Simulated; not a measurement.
# Relaxed lattice of Sc₂Al against the functional

Method: plane-wave DFT with PAW (420 eV, 500 eV for r²SCAN). Each run relaxes cell and atoms to zero pressure from this start:

```
CELL_PARAMETERS angstrom
4.89261 0.00000 0.00000
-2.44631 4.23713 0.00000
0.00000 0.00000 6.16142
ATOMIC_POSITIONS crystal
Sc 0.00000 0.00000 0.00000
Sc 0.00000 0.00000 0.50000
Sc 0.33333 0.66667 0.75000
Sc 0.66667 0.33333 0.25000
Al 0.33333 0.66667 0.25000
Al 0.66667 0.33333 0.75000
```

The Γ-centred k-mesh is 12×12×6. The occupation rule is Gaussian smearing, 0.1 eV and the spin treatment is unpolarised.

Lengths are those of the conventional cell, space group P6_3/mmc.

Problem. Order by relaxed volume, smallest first.
A. PBEsol
B. r2SCAN
C. PBE
D. LDA

Solution. D (19.93 Å³/atom), A (20.67 Å³/atom), B (21.26 Å³/atom), C (21.34 Å³/atom).

| functional | a (Å) | c (Å) | volume (Å³/atom) | gap on mesh (eV) |
| --- | --- | --- | --- | --- |
| LDA | 4.796 | 6.004 | 19.93 | metal |
| PBEsol | 4.851 | 6.085 | 20.67 | metal |
| PBE | 4.899 | 6.160 | 21.34 | metal |
| r2SCAN | 4.888 | 6.163 | 21.26 | metal |

Cost: 4 runs of about 7.1 core-minutes in all, on Arm Neoverse V1 (shared hosts).